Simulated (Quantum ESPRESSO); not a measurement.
SiC (Moissanite 3C), 2 atoms in the cell. Symmetry: F-43m, No. 216, cubic system. The conventional cell has a = 4.358 Å, b = 4.358 Å, c = 4.358 Å, α = 90.00°, β = 90.00°, γ = 90.00°. Si (site symmetry -43m) is surrounded by 4 C at 1.89 Å. C (site symmetry -43m) has 4 Si at 1.89 Å as nearest neighbours. 

| Property | Result |
| --- | --- |
| Program | Quantum ESPRESSO 7.5 |
| Task | phonons |
| Functional | PBE |
| Potentials or basis | JTH 2.0 PBE |
| Cutoff | 707 eV |
| Density cutoff | 4245 eV |
| k mesh | 6 × 6 × 6, shifted |
| Occupations | fermi-dirac, width 0.05 eV |
| Spin | no spin polarisation |
| Mixing beta | 0.5 |
| Most SCF iterations | 120 |
| SCF threshold | 4e-10 Ry |

Potentials or basis: JTH 2.0 PBE.

Launch:

```sh
$ OMP_NUM_THREADS=1 pw.x -in pw.in > pw.out
$ OMP_NUM_THREADS=1 pw.x -in scf2.in > scf2.out
$ OMP_NUM_THREADS=1 ph.x -in ph.in > ph.out
$ OMP_NUM_THREADS=1 dynmat.x -in dynmat.in > dynmat.out
$ OMP_NUM_THREADS=1 dynmat.x -in dynmat_lo.in > dynmat_lo.out
```

Hardware: 1 thread of Intel(R) Xeon(R) 6975P-C (Granite Rapids) (shared host).

Estimate the wall time of this run.

It took 66 s on 1 thread of Intel(R) Xeon(R) 6975P-C (Granite Rapids), with other jobs on the host, peak memory 0.07 GiB. Counts: scf iterations 12, k pools 1, bands 9, k points 28, g dense 13107.
